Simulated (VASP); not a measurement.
# Cs8Br3Cl4 (a cell with a defect) in VASP: further runs

Runs on Cs8Br3Cl4 (a cell with a defect). Level: PBEsol. Tasks: single point.

All numbers are computed with VASP 6.6.1; they aren't measurements. Logs are shortened: lines on timing, memory, paths and dates and some standing lists are left out, and cuts for length are marked.

### Step 1. The cell of the first run

The cell holds a defect, 15 atoms: a = 8.327 Å, b = 9.306 Å, c = 9.306 Å, α = 78.45°, β = 63.42°, γ = 63.42°.

### Step 2. Single point, PBEsol (atoms taken out, then relaxed in part)

Contents of INCAR:

```
PREC = Accurate ; ENCUT = 400
EDIFF = 1E-6 ; ISMEAR = 0
SIGMA = 0.05 ; LREAL = False
LASPH = True ; NELM = 120
ALGO = Normal ; ISIF = 2
LWAVE = False ; LCHARG = False
GGA = PS ; NELECT = 120.0
NBANDS = 74 ; GGA_COMPAT = False
```

Contents of KPOINTS:

```
Automatic mesh
0
Gamma
  4 4 4
```

Contents of POSCAR:

```
Cs8Br3Cl4
1.0
    0.0000000000      0.0000000000      8.3269546508
   -5.8851337689     -5.8851337689      4.1634773254
    5.8851337689     -5.8851337689      4.1634773254
Cs Br Cl
8 3 4
Direct
    0.0082520905      0.2439630177      0.7560369823
    0.4917479095      0.2439630177      0.7560369823
    0.0082520905      0.7560369823      0.2439630177
    0.4917479095      0.7560369823      0.2439630177
    0.2642890727      0.2439630177      0.2439630177
    0.7477848918      0.2439630177      0.2439630177
    0.2357109273      0.7560369823      0.7560369823
    0.7522151082      0.7560369823      0.7560369823
    0.2500000000      0.5000000000      0.5000000000
    0.2500000000      0.0000000000      0.0000000000
    0.7500000000      0.0000000000      0.0000000000
    0.5154338054     -0.0308676108      0.5000000000
   -0.0154338054      0.0308676108      0.5000000000
    0.5154338054      0.5000000000     -0.0308676108
   -0.0154338054      0.5000000000      0.0308676108
```

Potentials or basis: VASP PAW PBE potentials, release 64 (Cs_sv, Br, Cl).

The run is started by

```bash
$ cat potpaw_PBE.64/Cs_sv/POTCAR potpaw_PBE.64/Br/POTCAR potpaw_PBE.64/Cl/POTCAR > POTCAR
$ mpirun -np 1 vasp_std > vasp.out
```

OUTCAR:

```text
PREC = Accurate
   ENCUT = 400
   EDIFF = 1E-6
   ISMEAR = 0
   LREAL = False
   LASPH = True
   NELM = 120
   ISIF = 2
   GGA = PS
   NELECT = 120.0

 ion  position               nearest neighbor table
   1  0.008  0.244  0.756-
   2  0.492  0.244  0.756-
   3  0.008  0.756  0.244-
   4  0.492  0.756  0.244-
   5  0.264  0.244  0.244-
   6  0.748  0.244  0.244-
   7  0.236  0.756  0.756-
   8  0.752  0.756  0.756-
   9  0.250  0.500  0.500-
  10  0.250  0.000  0.000-
  11  0.750  0.000  0.000-
  12  0.515  0.969  0.500-
  13  0.985  0.031  0.500-
  14  0.515  0.500  0.969-
  15  0.985  0.500  0.031-

  LATTYP: Found a body centered tetragonal cell.
 ALAT       =    11.7702675378
 C/A-ratio  =     0.7074567017

  Lattice vectors:

 A1 = (  -5.8851337689,  -5.8851337689,  -4.1634773254)
 A2 = (   5.8851337689,   5.8851337689,  -4.1634773254)
 A3 = (   5.8851337689,  -5.8851337689,   4.1634773254)

Analysis of symmetry for initial positions (statically):
=====================================================================
 Subroutine PRICEL returns:
 Original cell was already a primitive cell.

 Routine SETGRP: Setting up the symmetry group for a
 body centered tetragonal supercell.

 Subroutine GETGRP returns: Found 16 space group operations
 (whereof  8 operations were pure point group operations)
 out of a pool of 16 trial point group operations.

The static configuration has the point symmetry D_2d.
 The point group associated with its full space group is D_4h.

Analysis of symmetry for dynamics (positions and initial velocities):
=====================================================================
 Subroutine PRICEL returns:
 Original cell was already a primitive cell.

 Routine SETGRP: Setting up the symmetry group for a
 body centered tetragonal supercell.

 Subroutine GETGRP returns: Found 16 space group operations
 (whereof  8 operations were pure point group operations)
 out of a pool of 16 trial point group operations.

The dynamic configuration has the point symmetry D_2d.
 The point group associated with its full space group is D_4h.

 Subroutine INISYM returns: Found 16 space group operations
 (whereof  8 operations are pure point group operations),
 and found     1 'primitive' translations

----------------------------------------------------------------------------------------

                                     Primitive cell

  volume of cell :     576.8048

  direct lattice vectors                    reciprocal lattice vectors
     0.000000000  0.000000000  8.326954651     0.000000000  0.084959836  0.120091923
    -5.885133769 -5.885133769  4.163477325    -0.084959836 -0.084959836  0.000000000
     5.885133769 -5.885133769  4.163477325     0.084959836 -0.084959836  0.000000000

  length of vectors
     8.326954651  9.306134665  9.306134665     0.147106233  0.120151352  0.120151352

  position of ions in fractional coordinates (direct lattice)
     0.008252091  0.243963018  0.756036982
     0.491747909  0.243963018  0.756036982
     0.008252091  0.756036982  0.243963018
     0.491747909  0.756036982  0.243963018
     0.264289073  0.243963018  0.243963018
     0.747784892  0.243963018  0.243963018
     0.235710927  0.756036982  0.756036982
     0.752215108  0.756036982  0.756036982
     0.250000000  0.500000000  0.500000000
     0.250000000  0.000000000  0.000000000
     0.750000000  0.000000000  0.000000000
     0.515433805  0.969132389  0.500000000
     0.984566195  0.030867611  0.500000000
     0.515433805  0.500000000  0.969132389
     0.984566195  0.500000000  0.030867611

  ion indices of the primitive-cell ions
   primitive index   ion index
                 1           1
                 2           2
                 3           3
                 4           4
                 5           5
                 6           6
                 7           7
                 8           8
                 9           9
                10          10
                11          11
                12          12
                13          13
                14          14
                15          15

----------------------------------------------------------------------------------------

 KPOINTS: Automatic mesh

Automatic generation of k-mesh.
 Grid dimensions read from file:
 generate k-points for:    4    4    4

 Generating k-lattice:

  Cartesian coordinates                     Fractional coordinates (reciprocal lattice)
     0.000000000  0.021239959  0.030022981     0.250000000  0.000000000  0.000000000
    -0.021239959 -0.021239959  0.000000000     0.000000000  0.250000000  0.000000000
     0.021239959 -0.021239959  0.000000000     0.000000000  0.000000000  0.250000000

  Length of vectors
     0.036776558  0.030037838  0.030037838

  Shift w.r.t. Gamma in fractional coordinates (k-lattice)
     0.000000000  0.000000000  0.000000000

 Subroutine IBZKPT returns following result:
 ===========================================

 Found     13 irreducible k-points:

 Following reciprocal coordinates:
            Coordinates               Weight
  0.000000  0.000000  0.000000      1.000000
  0.250000  0.000000  0.000000      8.000000
  0.500000  0.000000  0.000000      4.000000
  0.000000  0.250000  0.000000      4.000000
  0.500000  0.250000  0.000000      8.000000
 -0.250000  0.250000 -0.000000     16.000000
  0.000000  0.500000  0.000000      2.000000
  0.000000  0.250000  0.250000      4.000000
  0.500000  0.250000  0.250000      2.000000
 -0.250000  0.250000  0.250000      8.000000
  0.000000  0.500000  0.250000      4.000000
  0.500000 -0.250000  0.250000      2.000000
  0.000000  0.500000  0.500000      1.000000
   k-points           NKPTS =     13   k-points in BZ     NKDIM =     13   number of bands    NBANDS=     74
   number of dos      NEDOS =    301   number of ions     NIONS =     15
   total plane-waves  NPLWV = 221184
   dimension x,y,z NGX =    54 NGY =   64 NGZ =   64
   dimension x,y,z NGXF=   108 NGYF=  128 NGZF=  128
   ions per type =               8   3   4
   NGX,Y,Z   is equivalent  to a cutoff of  10.78, 11.43, 11.43 a.u.
   NGXF,Y,Z  is equivalent  to a cutoff of  21.56, 22.87, 22.87 a.u.
 SYSTEM =  unknown system
   PREC   = accura    normal or accurate (medium, high low for compatibility)
   ISTART =      0    job   : 0-new  1-cont  2-samecut
   ICHARG =      2    charge: 1-file 2-atom 10-const
   ISPIN  =      1    spin polarized calculation?
   LNONCOLLINEAR =      F non collinear calculations
   LSORBIT =      F    spin-orbit coupling
   LASPH  =      T    aspherical Exc in radial PAW
   ENCUT  =  400.0 eV  29.40 Ry    5.42 a.u.  13.58 15.18 15.18*2*pi/ulx,y,z
   NELM   =    120;   NELMIN=  2; NELMDL= -5     # of ELM steps
   EDIFF  = 0.1E-05   stopping-criterion for ELM
   LREAL  =      F    real-space projection
   EDIFFG = 0.1E-04   stopping-criterion for IOM
   NSW    =      0    number of steps for IOM
   IBRION =     -1    ionic relax: 0-MD 1-quasi-New 2-CG
   NFREE  =      0    steps in history (QN), initial steepest desc. (CG)
   ISIF   =      2    stress and relaxation
   ISYM   =      2    0-nonsym 1-usesym 2-fastsym
   POTIM  = 0.5000    time-step for ionic-motion
   TEBEG  =    0.0;   TEEND  =   0.0 temperature during run
   PSTRESS=    0.0 pullay stress
   NELECT =     120.0000    total number of electrons
   NUPDOWN=      -1.0000    fix difference up-down
   EMIN   =  10.00;   EMAX   =-10.00  energy-range for DOS
   EFERMI =   0.00;   METHOD = LEGACY
   ISMEAR =     0;   SIGMA  =   0.05  broadening in eV -4-tet -1-fermi 0-gaus
   EFERMI_NEDOS =   21; number of points for ismear=-14 and -15
   IALGO  =     38    algorithm
   IMIX   =      4    mixing-type and parameters
     AMIX     =   0.40;   BMIX     =  1.00
     AMIX_MAG =   1.60;   BMIX_MAG =  1.00
  volume/ion in A,a.u.               =      38.45       259.50
  Fermi-wavevector in a.u.,A,eV,Ry     =   0.970046  1.833121 12.802934  0.940989
  Thomas-Fermi vector in A             =   2.100149
   LORBIT       =      0    0 simple, 1 ext, 2 COOP (PROOUT), +10 PAW based schemes
   GGA     = PS    functional components
   LHFCALC =     F    Hartree Fock is set to
   AEXX    =    0.0000 exact exchange contribution
   IVDW    =     0    specifies the selected vdW correction
   LEPSILON=     F    determine dielectric tensor
   LRPA    =     F    only Hartree local field effects (RPA)
 non-spin polarized calculation
 Gauss-broadening in eV      SIGMA  =   0.05
  energy-cutoff  :      400.00
  volume of cell :      576.80
 maximum number of plane-waves:     10517
   NGX = 27   NGY = 31   NGZ = 31

 number of electron     119.9999986 magnetization

 Free energy of the ion-electron system (eV)
  ---------------------------------------------------
  ext. energy  EPLUGINS =         0.00000000
  ---------------------------------------------------
  free energy    TOTEN  =       -50.50082362 eV

  energy without entropy =      -50.50082362  energy(sigma->0) =      -50.50082362

 E-fermi :  -0.2066     XC(G=0):  -8.1073

 val. band max:       -0.4599151061   @ k =   0.0000   0.0000   0.0000
 cond. band min:       3.7556901287   @ k =   0.0000   0.0000   0.0000
 fundamental gap:      4.2156052347
 Fermi energy:        -0.2066063183

 k-point     1 :       0.0000    0.0000    0.0000
  band No.  band energies     occupation
      1     -20.0009      2.00000
      2     -19.9227      2.00000
      3     -19.9227      2.00000
      4     -19.8715      2.00000
      5     -19.8563      2.00000
      6     -19.8555      2.00000
[... 64 lines left out ...]
     71       6.3449      0.00000
     72       6.5866      0.00000
[... 898 lines left out ...]
     71       5.9642      0.00000
     72       6.1257      0.00000
 [bands above 72 left out]

------------------------ aborting loop because EDIFF is reached ----------------------------------------

  FORCE on cell =-STRESS in cart. coord.  units (eV):
  Direction    XX          YY          ZZ          XY          YZ          ZX
  --------------------------------------------------------------------------------------
  -------------------------------------------------------------------------------------
  Total       -5.1476856     -5.1476856     -4.6654813      0.0000000      0.0000000      0.0000000
  in kB      -14.2986067    -14.2986067    -12.9591992      0.0000000      0.0000000      0.0000000
  external PRESSURE =     -13.8521375 kB  Pullay stress =       0.0000000 kB

 VOLUME and BASIS-vectors are now :
 -----------------------------------------------------------------------------
  energy-cutoff  :      400.00
  volume of cell :      576.80
      direct lattice vectors                 reciprocal lattice vectors
     0.000000000  0.000000000  8.326954651     0.000000000  0.084959836  0.120091923
    -5.885133769 -5.885133769  4.163477325    -0.084959836 -0.084959836  0.000000000
     5.885133769 -5.885133769  4.163477325     0.084959836 -0.084959836  0.000000000

 POSITION                                       TOTAL-FORCE (eV/Angst)
 -----------------------------------------------------------------------------------
      3.01362     -5.88513      4.23219        -0.005979     -0.000000     -0.011865
      3.01362     -5.88513      8.25824        -0.005979     -0.000000      0.011865
     -3.01362     -5.88513      4.23219         0.005979     -0.000000     -0.011865
     -3.01362     -5.88513      8.25824         0.005979     -0.000000      0.011865
      0.00000     -2.87151      4.23219         0.000000     -0.005979     -0.011865
      0.00000     -2.87151      8.25824         0.000000     -0.005979      0.011865
      0.00000     -8.89876      8.25824         0.000000      0.005979      0.011865
      0.00000     -8.89876     12.55915         0.000000      0.005979     -0.011865
      0.00000     -5.88513      6.24522         0.000000     -0.000000     -0.000000
      0.00000      0.00000      2.08174         0.000000     -0.000000     -0.000000
      0.00000      0.00000      6.24522         0.000000     -0.000000     -0.000000
     -2.76091     -8.64604     10.40869         0.004173      0.004173     -0.000000
      2.76091     -3.12423     10.40869        -0.004173     -0.004173     -0.000000
      2.76091     -8.64604     10.40869        -0.004173      0.004173     -0.000000
     -2.76091     -3.12423     10.40869         0.004173     -0.004173     -0.000000
 -----------------------------------------------------------------------------------
    total drift:                                0.000000     -0.000000      0.000000

  FREE ENERGIE OF THE ION-ELECTRON SYSTEM (eV)
  ---------------------------------------------------
  free  energy   TOTEN  =       -50.5008236155 eV

  energy  without entropy=      -50.5008236155  energy(sigma->0) =      -50.50082362
```

It took 8.7 min on 1 thread of Intel Xeon Platinum 8488C (Sapphire Rapids), shared host; peak memory 0.64 GiB.

What came out:

```yaml
Free_energy: -50.5008 eV
Largest_force: 0.013 eV/Å
```

Forces in eV/Å, atoms in the order of the input:
```
Cs  -0.006  0.000 -0.012
Cs  -0.006  0.000  0.012
Cs   0.006  0.000 -0.012
Cs   0.006  0.000  0.012
Cs   0.000 -0.006 -0.012
Cs   0.000 -0.006  0.012
Cs   0.000  0.006  0.012
Cs   0.000  0.006 -0.012
Br   0.000  0.000  0.000
Br   0.000  0.000  0.000
Br   0.000  0.000  0.000
Cl   0.004  0.004  0.000
Cl  -0.004 -0.004  0.000
Cl  -0.004  0.004  0.000
Cl   0.004 -0.004  0.000
```

Levels at points of the mesh, in eV from the Fermi level:
```tsv
k point	band 57	band 58	band 59	band 60	band 61	band 62	band 63	band 64
(0.00, 0.00, 0.00)	-0.36	-0.29	-0.29	-0.25	3.96	4.81	4.81	5.21
(0.50, 0.00, 0.00)	-0.47	-0.47	-0.42	-0.40	4.77	5.44	5.56	5.85
(0.00, 0.50, 0.00)	-0.44	-0.39	-0.30	-0.27	4.58	5.12	5.30	5.40
(0.00, 0.50, 0.50)	-0.44	-0.34	-0.34	-0.27	4.38	5.35	5.35	5.38
```

Caveat: the cell carries a net charge on a neutralising background, which shifts energy and pressure; the cell differs from its parent crystal (atoms taken out, then relaxed in part); the cell is charged against a uniform background, so pressure and absolute levels hang on convention; the PAW data sets were made with another functional, which shifts forces and pressure a little; spin-orbit coupling is left out, which moves the levels of the heavy elements.

### Step 3. Single point, PBEsol

Contents of INCAR:

```
SYSTEM = Cs8Br3Cl4
PREC = Accurate ; ENCUT = 400
EDIFF = 1E-6 ; ISMEAR = 0
SIGMA = 0.05 ; LREAL = .False.
LASPH = .True. ; NELM = 120
ALGO = Normal ; ISIF = 2
LWAVE = .False. ; LCHARG = .False.
GGA = PS ; NELECT = 120.0
NBANDS = 74 ; GGA_COMPAT = .False.
```

Contents of KPOINTS:

```
regular mesh
0
Gamma
  4 4 4
  0 0 0
```

Contents of POSCAR:

```
Cs8Br3Cl4
1.0
    0.0000000000      0.0000000000      8.3269546508
   -5.8851337689     -5.8851337689      4.1634773254
    5.8851337689     -5.8851337689      4.1634773254
Cs Br Cl
8 3 4
Direct
    0.0000000073      0.2439630214      0.7560369786
    0.4999999927      0.2439630214      0.7560369786
    0.0000000073      0.7560369786      0.2439630214
    0.4999999927      0.7560369786      0.2439630214
    0.2560369859      0.2439630214      0.2439630214
    0.7560369713      0.2439630214      0.2439630214
    0.2439630141      0.7560369786      0.7560369786
    0.7439630287      0.7560369786      0.7560369786
    0.5000000000      0.5000000000      0.5000000000
    0.2500000000      0.0000000000      0.0000000000
    0.7500000000      0.0000000000      0.0000000000
    0.5000000557     -0.0000001115      0.5000000000
   -0.0000000557      0.0000001115      0.5000000000
    0.5000000557      0.5000000000     -0.0000001115
   -0.0000000557      0.5000000000      0.0000001115
```

Potentials or basis: VASP PAW PBE potentials, release 64 (Cs_sv, Br, Cl).

The run is started by

```bash
$ cat potpaw_PBE.64/Cs_sv/POTCAR potpaw_PBE.64/Br/POTCAR potpaw_PBE.64/Cl/POTCAR > POTCAR
$ mpirun -np 1 vasp_std > vasp.out
```

Wall time 8.6 min (1 thread of Intel Xeon Platinum 8488C (Sapphire Rapids), shared host); peak memory 0.64 GiB.

It converged, with:

```
Free energy   : -49.1361 eV
Largest force : 1.179 eV/Å
```

Forces in eV/Å, atoms in the order of the input:
```
Cs   0.154  0.000  0.000
Cs   1.179  0.000  0.000
Cs  -0.154  0.000  0.000
Cs  -1.179  0.000  0.000
Cs   0.000  0.154  0.000
Cs   0.000  1.179  0.000
Cs   0.000 -1.179  0.000
Cs   0.000 -0.154  0.000
Br   0.000  0.000  0.000
Br   0.000  0.000  0.000
Br   0.000  0.000  0.000
Cl   0.000  0.000  0.000
Cl   0.000  0.000  0.000
Cl   0.000  0.000  0.000
Cl   0.000  0.000  0.000
```

Levels at points of the mesh, in eV from the Fermi level:
```tsv
k point	band 56	band 57	band 58	band 59	band 60	band 61	band 62	band 63	band 64	band 65
(0.00, 0.00, 0.00)	-0.68	-0.49	-0.36	-0.28	-0.28	3.52	4.56	4.68	5.08	5.23
(0.50, 0.00, 0.00)	-0.59	-0.59	-0.59	-0.40	-0.38	4.31	4.80	5.24	5.50	5.58
(0.00, 0.50, 0.00)	-0.58	-0.51	-0.46	-0.42	-0.37	3.96	4.92	5.07	5.10	5.24
(0.00, 0.50, 0.50)	-0.51	-0.51	-0.46	-0.46	-0.37	4.08	4.97	5.08	5.08	5.30
```

Caveat: the cell carries a net charge on a neutralising background, which shifts energy and pressure; the cell is charged against a uniform background, so pressure and absolute levels hang on convention; the PAW data sets were made with another functional, which shifts forces and pressure a little; spin-orbit coupling is left out, which moves the levels of the heavy elements.
